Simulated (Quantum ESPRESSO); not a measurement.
**MgTe: single point with PBE**

The system is MgTe.

```
Te Mg
1.0
     4.52000    0.00000    0.00000
    -2.26000    3.91443    0.00000
     0.00000    0.00000    7.33000
Te Mg
2 2
Direct
  0.66667 0.33333 0.88500
  0.33333 0.66667 0.38500
  0.66667 0.33333 0.50000
  0.33333 0.66667 0.00000
```

```yaml
Program: Quantum ESPRESSO 7.5
Task: single point
Functional: PBE
Potentials_or_basis: SSSP 1.3 efficiency PBE
Cutoff: 748 eV
Density_cutoff: 5987 eV
k_mesh: 7 × 7 × 4
Occupations: fermi-dirac, width 0.05 eV
Spin: no spin polarisation
Mixing_beta: 0.5
Most_SCF_iterations: 120
SCF_threshold: 8e-10 Ry
```

```json
{
 "Pressure": "2.3 GPa",
 "Largest force": "0.237 eV/Å",
 "Band gap on the k mesh": "2.56 eV, direct"
}
```

Forces on the atoms (eV/Å):
```
Te   0.000  0.000 -0.237
Te   0.000  0.000 -0.237
Mg   0.000  0.000  0.237
Mg   0.000  0.000  0.237
```

Stress tensor (GPa, compression positive):
```
2.80 0.00 0.00
0.00 2.80 0.00
0.00 0.00 1.44
```

Levels at points of the mesh, in eV from the valence-band top:
| k point | band 4 | band 5 | band 6 | band 7 | band 8 | band 9 | band 10 | band 11 | band 12 | band 13 |
| --- | --- | --- | --- | --- | --- | --- | --- | --- | --- | --- |
| (0.00, 0.00, 0.00) | -0.66 | -0.66 | -0.15 | -0.15 | 0.00 | 2.56 | 2.88 | 5.16 | 5.16 | 5.58 |
| (0.00, 0.00, -0.50) | -2.10 | -0.42 | -0.42 | -0.42 | -0.42 | 3.43 | 3.43 | 5.40 | 5.40 | 5.40 |

Run time: 67 s on 1 thread of Arm Neoverse V1 (shared host), peak memory 0.38 GiB.

Caveat: spin-orbit coupling is left out, which moves the levels of the heavy elements; an odd mesh through Γ misses points on the zone boundary, where band edges often lie.
